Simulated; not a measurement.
# SnS(010) (Cmcm bulk, slab 9 Å thick): relaxation and tunnelling images, part 2 of 2

The task: relax SnS(010) (Cmcm bulk, slab 9 Å thick) and compute the vacuum tail of its states by energy, as an STM tip samples it.

DFT PBE, scalar-relativistic, plane waves, PAW.

**3. Densities by energy window**

The COD cell was measured well above room temperature, so it is larger than a cold one.

The windows are in eV from the zero of bias; a denser mesh resolves them.

Input file input.yaml:

```yaml
crystal:
  lattice:
    - [4.148, 0.0, 0.0]
    - [0.0, 4.177, 0.0]
    - [0.0, 0.0, 25.7248000238]
  atoms:
    - { symbol: Sn, position: [0.5, 0.25, 0.33042045] }
    - { symbol: S, position: [0.0, 0.75, 0.344254571] }
    - { symbol: S, position: [0.5, 0.25, 0.4326144383] }
    - { symbol: Sn, position: [0.0, 0.75, 0.4464485593] }
    - { symbol: Sn, position: [0.0, 0.25, 0.5639333152] }
    - { symbol: S, position: [0.5, 0.75, 0.5730606071] }
    - { symbol: S, position: [0.0, 0.25, 0.6645575858] }
    - { symbol: Sn, position: [0.5, 0.75, 0.6732482747] }
basis:
  ecutwfc: 420.0
  fft_grid_basis: typed
kpoints:
  mp_grid: { grid: [14, 14, 1] }
hamiltonian:
  xc: pbe
  pseudopotentials: { kind: paw }
scf:
  occupations: { method: gaussian, width: 0.05 }
output:
  forces: true
  eigenvalues: true
  band_densities:
    - { e_range: [-2.6, -1.8] }
    - { e_range: [-1.8, -1.2] }
    - { e_range: [-1.2, -0.85] }
    - { e_range: [-0.85, 0.0] }
    - { e_range: [0.0, 0.85] }
    - { e_range: [0.85, 1.2] }
    - { e_range: [1.2, 1.8] }
    - { e_range: [1.8, 2.4] }
  band_residual_tolerance: 1.0e-05
  write_potential: true
  elf: true
  write_density: true
  volumetric_format: npy
efield:
  axis: 3
  dipole_correction: true
  ramp_width: 0.04
checkpoint:
  read: start.run
  write: ck
  compress: false
  write_wavefunctions: false
  write_every: 100000
```

The run is started by

```bash
dft run input.yaml --threads 1 --pin off --max-ram 2211MiB --backend cpu --events-out ev --progress --plain --runs-dir out
```

Output:

```text
Warning: RAYON_NUM_THREADS=1 ignored (pool sized by the plan → 1); use --threads N
Engine: dft, aarch64-unknown-linux-gnu
Pseudopotentials: kind: paw
Pseudopotential: Sn, paw, valence charge 14, recommended cutoff 420 eV (normal), Sn.paw
Pseudopotential: S, paw, valence charge 6, recommended cutoff 420 eV (normal), S.paw
Functional definition: PBE
  parameter kappa = 0.804
  parameter beta = 0.06672455060314922
  exchange = pbe_x(kappa = kappa, mu = beta*pi^2/3)
  correlation = pbe_c(beta = beta)
Crystal: 8 atoms, lattice volume = 445.713 Å³
Basis set: ecut = 420 eV, 8645 PW (Γ), exchange–correlation on 60×60×360 points (8 copies of the dense FFT grid, shifted against one another)
Bands: 48, of which v1, the nominal top of the filled ones, is band 40 counted from 1 (39 counted from 0)
Symmetry: 4 space group operations
Space group: Pmm2 (ITA 25), of the structure as read, at distance tolerance 7.6e-5 Å
k-points: 64 of 196
Non-local potential: Sn, projectors of the file, l = 0: 2, l = 1: 2, l = 2: 2, l = 3: 2
Non-local potential: S, projectors of the file, l = 0: 2, l = 1: 2, l = 2: 2
PAW form: soft (Blöchl's): semilocal exchange-correlation on the pseudo side does not see the compensation charge
PAW one-centre angular grid: Sn, 590 points (default); XC on 64 Gauss nodes
PAW one-centre angular grid: S, 110 points (default); XC on 64 Gauss nodes
Initial density: read from a saved state, or passed on in memory by an earlier SCF of this step, an earlier step, the calling program or the single point that the run made first
Stability of the state it starts from, as read at its close in the unpolarized treatment: not read negative (Ritz values of 1 − χ₀K, real part plus size of imaginary part, from 1.0 to 1.3, by its mixing steps under the symmetry group of the SCF that read it)
Initial wavefunctions: pseudopotential atomic-orbital guess
Functional: x = pbe(κ = 0.804, μ = 0.2195149727645171), c = pbe(β = 0.06672455060314922)
iter 1 solved again at ethr=5.47e-7 eV; its pass at ethr=3.10e-3 eV (dr2=4.38e-4 eV) is discarded
SCF iter   1: F=—  HF=-27708.441842 eV  |F-HF|=—  |Δ(HF+E_count)|=         —  Δρ=5.60e-5  dr2=2.69e-5  ethr=5.47e-7  p=-0.003 e·Å  D=-1.14e-3 V/Å  ΔV_dip=0.03 eV  dr2_dipole=9.51e-8  V_vac-E_F(+/−)=3.90/3.87 eV  ⟨swp⟩=4.3  Hψ=22773  notcnv=0
efield: sawtooth ramp at fractional position 0.9800 (handed on by an earlier solve), width 0.0400; the density the first Hamiltonian is built on has a dipole p = -0.003 e·Å; the dipole correction subtracts the counter field D = -1.14e-3 V/Å, which shifts the + side's vacuum level by +0.03 eV against the − side's; the planar-averaged density in the ramp window peaks in size at 5.5e-8 e/Å³
preconditioner: auto → Resta (q_TF=auto, 2.049 Å⁻¹)  ε∞=2.0  [insulator: Δε(μ)=1.135 eV  Ē_g=15.993 eV  σ=0.050 eV  W_gap=1.00  n_scr=60 (ndim 8)  ℏωp=15.7 eV  f_vac=0.516  D(μ)=0.00/eV (n_scr^D=0)  ε∞_Penn≈2.0  vacuum switching on, ρ_ref=1.9e-2 e/Å³]
SCF iter   2: F=—  HF=-27708.442002 eV  |F-HF|=—  |Δ(HF+E_count)|=   1.60e-4  Δρ=2.79e-5  dr2=1.41e-5  ethr=3.37e-8  p=-0.003 e·Å  D=-1.21e-3 V/Å  ΔV_dip=0.03 eV  dr2_dipole=1.82e-7  V_vac-E_F(+/−)=3.90/3.86 eV  ⟨swp⟩=2.1  Hψ=3996  notcnv=0
SCF iter   3: F=—  HF=-27708.442002 eV  |F-HF|=—  |Δ(HF+E_count)|=   1.57e-8  Δρ=1.94e-5  dr2=1.40e-5  ethr=1.76e-8  p=-0.003 e·Å  D=-1.12e-3 V/Å  ΔV_dip=0.03 eV  dr2_dipole=4.51e-7  V_vac-E_F(+/−)=3.90/3.87 eV  ⟨swp⟩=2.0  Hψ=3684  notcnv=0
SCF iter   4: F=—  HF=-27708.442001 eV  |F-HF|=—  |Δ(HF+E_count)|=   1.49e-6  Δρ=6.20e-6  dr2=2.82e-7  ethr=1.74e-8  p=-0.003 e·Å  D=-1.20e-3 V/Å  ΔV_dip=0.03 eV  dr2_dipole=7.99e-8  V_vac-E_F(+/−)=3.90/3.87 eV  ⟨swp⟩=2.0  Hψ=3549  notcnv=0
SCF iter   5: F=—  HF=-27708.442001 eV  |F-HF|=—  |Δ(HF+E_count)|=   8.69e-8  Δρ=3.77e-6  dr2=4.29e-7  ethr=1.25e-10  p=-0.003 e·Å  D=-1.14e-3 V/Å  ΔV_dip=0.03 eV  dr2_dipole=2.41e-7  V_vac-E_F(+/−)=3.90/3.87 eV  ⟨swp⟩=19.5  Hψ=26854  notcnv=0
SCF iter   6: F=-27708.442001 eV  HF=-27708.442001 eV  |F-HF|=1.13e-8  |Δ(HF+E_count)|=   4.13e-8  Δρ=1.35e-6  dr2=1.71e-8  ethr=1.25e-10  p=-0.003 e·Å  D=-1.19e-3 V/Å  ΔV_dip=0.03 eV  dr2_dipole=4.64e-9  V_vac-E_F(+/−)=3.90/3.87 eV  ⟨swp⟩=13.7  Hψ=24648  notcnv=0
SCF 1 converged in 6 iterations: F = -27708.442001 eV  dr2 = 1.71e-8
NSCF: frozen V_eff on 45 k-points
efield: sawtooth ramp at fractional position 0.9800 (kept from the solve that this one continues, or follows in the run), width 0.0400; the density the first Hamiltonian is built on has a dipole p = -0.003 e·Å; the dipole correction subtracts the counter field D = -1.19e-3 V/Å, which shifts the + side's vacuum level by +0.03 eV against the − side's; the planar-averaged density in the ramp window peaks in size at 5.5e-8 e/Å³
WARN: The output density's exchange-correlation potential varies sharply where the density is thin. Do not read a vacuum level from v_tot or v_xc, or from such a field of the output density. On a cell that repeats whose density bears no net charge and no dipole along the vacuum's axis use v_es (v_loc + v_h of the components); under efield.dipole_correction with no amplitude use v_es + v_field, which holds any external_charges[].barrier, or the levels of the report's work_function block, which leave it out; under a non-zero efield.amplitude the vacuum is tilted and has no level; on a cell that repeats and bears such a dipole with no correction it is tilted too, and efield.dipole_correction with no amplitude gives each side of its ramp a level where efield: is served; in a cell that repeats whose density bears a net charge (total_charge, or a fill off its count) it is curved and has none; of a slab under crystal.periodic whose density bears no net charge use v_es, which has a level on each side, short of where the two are joined; of another it falls or rises all the way out and has none; of a slab beside external_charges read slab_vacuum_level instead, which it has where they leave it neutral. The grid or the basis barely resolves most such structure, and the values can differ between equally converged runs; as a rule a tighter scf.convergence.dr2_threshold does not remove it. Where the density itself ripples (under the LDA too) a higher basis.ecutwfc lessens it. The files hold the spikes' plane waves up to the density's cutoff. Files: v_tot_of_output_density and the like, and their columns of v_z.tsv (output.write_potential); v_xc_of_output_density and the like, and their columns of v_comp_z.tsv (output.write_potential_components). Measured: with its Gaussian average of σ = 0.25 Å subtracted twice, the exchange-correlation potential is over 0.1 eV at 2 of the grid points where the equally averaged density (valence and model cores) is under 1e-3 e/Å³, and 0.103 eV at the most among them, at an averaged density of 3.0e-9 e/Å³. See output.write_potential in the manual, Limitations
SCF converged after 6 iterations
Free energy (F): -27708.442001 eV
Harris-Foulkes:  -27708.442001 eV  (|F-HF|=1.13e-8)
Internal energy: -27708.442001 eV  (E = F + TS)
E sigma→0 (E₀):  -27708.442001 eV
Fermi energy:    1.555395 eV
Dipole field:    D = -0.001126 V/Å  (p = -0.002773 e·Å, saw-weighted, corrected)
Work function:   Φ+ = 3.8966 eV   Φ− = 3.8676 eV
Levels:          The Fermi level and band energies are counted from a zero that moves with the ramp; work functions are not
--- Per-component energies (eV) ---
  E_band       = -967.219046
  E_kinetic    = 1161.443765
  E_local      = -48919.136976  (includes V_loc(G=0)·N_el)
  E_nonlocal   = -17.374659
  E_hartree    = 24479.673863
  E_xc         = -1918.706326
  E_vxc        = -732.035946  (∫ρ·V_xc dr)
  E_paw        = -18933.312338  (= ΣΔE_a)
  E_vpaw       = -1419.468529  (= ΣTr[D̂ρ^β])
  E_aug_tail   = 0.000005  (compensation charges beyond the density's cutoff)
  E_efield     = 0.000002  (sawtooth field / dipole correction)
  E_vefield    = 0.008219  (∫n·V_field dr)
  E_ewald      = 16438.970664
  E_smearing   = -0.000000  (= −TS)
  E_closure    = 0.000000  (closes the sum)
  Σ components = -27708.442001   (vs F -27708.442001, Δ=0.00e0)
--- Forces (eV/Å), atoms counted from 1 ---
  atom   1  Sn     0.00000000     0.00000000     0.42079871
  atom   2  S      0.00000000     0.00000000     0.08779782
  atom   3  S      0.00000000     0.00000000    -0.14891746
  atom   4  Sn     0.00000000     0.00000000    -0.34674651
  atom   5  Sn     0.00000000     0.00000000    -0.00536693
  atom   6  S      0.00000000     0.00000000    -0.00540269
  atom   7  S      0.00000000     0.00000000    -0.01526665
  atom   8  Sn     0.00000000     0.00000000     0.01310342
  max |Σ_I F_I| component: 2.86e-7 eV/Å
--- Band table (eV; the first three rows and the last of 64) ---
  k-point 0: bands = ["-20.2242", "-20.2044", "-20.1838", "-20.1769", "-20.1640", "-20.1556", "-20.1531", "-20.1517", "-20.1460", "-20.1347", "-20.1285", "-20.1250", "-20.1108", "-20.1104", "-20.1049", "-20.0877", "-20.0840", "-20.0827", "-20.0742", "-20.0720", "-12.3116", "-12.0674", "-10.9202", "-10.6816", "-5.6610", "-5.1213", "-3.6880", "-3.5436", "-3.1130", "-2.3041", "-2.2419", "-2.0499", "-1.9867", "-1.9570", "-0.9825", "-0.9341", "-0.7180", "-0.6719", "0.5268", "0.7315", "2.1643", "3.5819", "4.7586", "4.9371", "5.0189", "5.1238", "5.2911", "5.6545"]
  k-point 1: bands = ["-20.2236", "-20.2048", "-20.1832", "-20.1762", "-20.1646", "-20.1560", "-20.1523", "-20.1514", "-20.1454", "-20.1350", "-20.1283", "-20.1255", "-20.1108", "-20.1106", "-20.1043", "-20.0875", "-20.0841", "-20.0825", "-20.0743", "-20.0724", "-12.2853", "-12.0417", "-10.9169", "-10.6802", "-5.7210", "-5.2086", "-3.8220", "-3.6691", "-3.1181", "-2.2448", "-2.2046", "-2.0212", "-1.9505", "-1.9062", "-0.9089", "-0.8108", "-0.6492", "-0.6037", "0.5040", "0.7013", "2.2135", "3.6102", "4.5563", "4.8100", "5.0412", "5.1190", "5.1946", "5.4121"]
  k-point 2: bands = ["-20.2220", "-20.2059", "-20.1817", "-20.1743", "-20.1663", "-20.1569", "-20.1507", "-20.1505", "-20.1439", "-20.1359", "-20.1278", "-20.1267", "-20.1113", "-20.1109", "-20.1026", "-20.0870", "-20.0841", "-20.0821", "-20.0745", "-20.0735", "-12.2078", "-11.9657", "-10.9107", "-10.6795", "-5.8796", "-5.4273", "-4.1696", "-4.0123", "-3.0711", "-2.1208", "-2.0944", "-1.8989", "-1.8432", "-1.7447", "-0.8382", "-0.5862", "-0.4513", "-0.2916", "0.4385", "0.6155", "2.3562", "3.6879", "3.8712", "4.5948", "4.6893", "4.9417", "5.0304", "5.1305"]
  k-point 63: bands = ["-20.2309", "-20.1981", "-20.1950", "-20.1630", "-20.1608", "-20.1583", "-20.1530", "-20.1514", "-20.1500", "-20.1285", "-20.1212", "-20.1179", "-20.1140", "-20.1126", "-20.0940", "-20.0918", "-20.0789", "-20.0756", "-20.0753", "-20.0753", "-11.0033", "-10.9453", "-10.7819", "-10.7523", "-4.9693", "-4.8811", "-4.8724", "-4.7558", "-3.9518", "-3.9330", "-3.7333", "-3.7299", "-2.3999", "-2.3425", "-2.2400", "-2.1767", "-0.8619", "-0.8105", "-0.7581", "-0.7064", "4.0978", "4.1157", "4.4947", "4.5430", "5.3493", "5.3802", "5.5541", "5.5571"]
--- Band densities, each state counted as filled ---
  window                                       electrons  max residual (eV)  cut levels
  e_range: [-2.6, -1.8]                         5.877551             3.5e-9           0
  e_range: [-1.8, -1.2]                         2.520408             3.2e-9           0
  e_range: [-1.2, -0.85]                        2.704082             3.5e-9           0
  e_range: [-0.85, 0]                           0.265306             2.8e-9           0
  e_range: [0, 0.85]                            0.459184             3.5e-6           0
  e_range: [0.85, 1.2]                          1.530612             3.5e-6           0
  e_range: [1.2, 1.8]                           2.795918             3.4e-6           0
  e_range: [1.8, 2.4]                           3.428571             3.2e-6           0
```

It took 5.4 min on 1 thread of Arm Neoverse V2, shared host; peak memory 1.3 GiB.

From the log: gap on the mesh 1.14 eV.

band_densities.tsv:

```
# window	n_electrons	max_residual_ev	n_cut_levels
# fermi_ev = 1.555395
# range_zeros_ev = 1.555395
# range_zeros_ev: from where a range's energies are measured, in spin up and in spin down where the run solves two channels
e_range_-2.6_-1.8	5.877551	3.486e-9	0
e_range_-1.8_-1.2	2.520408	3.196e-9	0
e_range_-1.2_-0.85	2.704082	3.457e-9	0
e_range_-0.85_0	0.265306	2.778e-9	0
e_range_0_0.85	0.459184	3.528e-6	0
e_range_0.85_1.2	1.530612	3.540e-6	0
e_range_1.2_1.8	2.795918	3.447e-6	0
e_range_1.8_2.4	3.428571	3.151e-6	0
```

**4. STM images**

The STM signal is simulated in the Tersoff–Hamann approximation, with heights counted from the topmost nucleus. Zero bias lies in the gap, 0.57 eV above the top filled level.

Images at several biases, each described by its contrast.

```tsv
bias	set point (e/Å³)	corrugation	brightest over
−2.60 V	2.3 × 10⁻⁴	84 pm	top Sn atoms
−1.80 V	1.7 × 10⁻⁴	1.1 Å	top Sn atoms
−1.20 V	1.0 × 10⁻⁴	1.1 Å	top Sn atoms
−0.85 V	1.1 × 10⁻⁵	1.0 Å	top Sn atoms
+0.85 V	1.9 × 10⁻⁴	29 pm	top Sn atoms
+1.20 V	5.3 × 10⁻⁴	28 pm	top Sn atoms
+1.80 V	9.2 × 10⁻⁴	29 pm	top Sn atoms
+2.40 V	2.5 × 10⁻³	52 pm	top Sn atoms
```

The slab has a gap of 1.14 eV on its k-mesh, so no current flows between −0.57 V and +0.57 V.

Constant-current image at a set point of 1.1 × 10⁻⁵ e/Å³, bias −0.85 V (filled states), over one surface cell. Columns run along a, rows up along b; exposed atoms at Sn (0.50, 0.75), S (0.00, 0.25).

Ten even steps from '0' (0.01 Å) to '9' (1.00 Å):
```
12345677888887765432
23456778899988776543
33456788999998876543
34467789999999877644
34567889999999887654
33456788999998876543
23456778899988776543
12345677888887765432
11234566777776654321
00123455666665543210
00012334555554332100
00001123344433211000
00000012223222100000
00000012223222100000
00001123344433211000
00012334555554332100
00123455666665543210
11234566777776654321
```

The brightest spots lie over the top Sn atoms; the darkest points are over hollow sites. The corrugation is 1.0 Å at a mean tip height of 2.8 Å.

Constant-current image at a set point of 1.5 × 10⁻⁵ e/Å³, bias +0.85 V (empty states), over one surface cell. Columns run along a, rows up along b; exposed atoms at Sn (0.50, 0.75), S (0.00, 0.25).

Values in pm, 9 rows by 10 columns:
```
 2.41  2.99  4.46  6.20  7.54  8.04  7.54  6.20  4.46  2.99
 3.32  3.96  5.58  7.47  8.93  9.48  8.93  7.47  5.58  3.96
 3.66  4.33  6.00  7.95  9.45 10.01  9.45  7.95  6.00  4.33
 2.91  3.53  5.09  6.91  8.33  8.85  8.33  6.91  5.09  3.53
 1.84  2.38  3.75  5.38  6.65  7.13  6.65  5.38  3.75  2.38
 0.76  1.22  2.38  3.79  4.90  5.31  4.90  3.79  2.38  1.22
 0.09  0.49  1.52  2.77  3.76  4.13  3.76  2.77  1.52  0.49
 0.35  0.77  1.86  3.17  4.21  4.60  4.21  3.17  1.86  0.77
 1.27  1.77  3.04  4.55  5.74  6.19  5.74  4.55  3.04  1.77
```

The brightest spots lie over the top Sn atoms; the darkest points are over the top S atoms. The corrugation is 10 pm at a mean tip height of 4.5 Å. So weak a contrast depends on the k-mesh and on the tip.

**5. More from the same densities**

Decay of the current with height.

Near 4 Å the plane average falls as exp(−1.81 z/Å), a factor of 6.1 per ångström, which gives an apparent barrier of 3.1 eV (0.952 eV Å² times the slope squared). The vacuum level lies 3.90 eV above zero bias.

Shares of each window's states by atomic plane (%), top plane first:

| window (eV) | states | 1 SnS | 2 SnS | 3 SnS | 4 SnS |
| --- | --- | --- | --- | --- | --- |
| -2.6 to -1.8 | 5.88 | 22 | 22 | 29 | 27 |
| -1.8 to -1.2 | 2.52 | 25 | 27 | 24 | 23 |
| -1.2 to -0.85 | 2.70 | 26 | 22 | 25 | 27 |
| -0.85 to +0 | 0.27 | 20 | 27 | 31 | 22 |
| +0 to +0.85 | 0.46 | 26 | 29 | 23 | 22 |
| +0.85 to +1.2 | 1.53 | 25 | 27 | 24 | 23 |
| +1.2 to +1.8 | 2.80 | 25 | 25 | 24 | 25 |
| +1.8 to +2.4 | 3.43 | 27 | 22 | 22 | 28 |

**6. Outcome**

This closing draws on all 2 parts.

| quantity | value |
| --- | --- |
| vacuum level over zero bias, top face | 3.90 eV |
| gap of the slab on its mesh | 1.14 eV |
| corrugation at −0.85 V, tip 2.8 Å up | 1.0 Å |
| corrugation at +0.85 V, tip 4.5 Å up | 10 pm |

**Reading.** At −0.85 V the brightest spots lie over the top Sn atoms; the darkest points are over hollow sites. At +0.85 V the brightest spots lie over the top Sn atoms; the darkest points are over the top S atoms. A real tip's own states and forces would change the contrast.

These are semilocal Kohn-Sham gaps, which aren't the measured quantity. Such gaps usually fall short of the measured ones. Spin-orbit coupling is left out, though the cell holds Sn; it can move the gap.
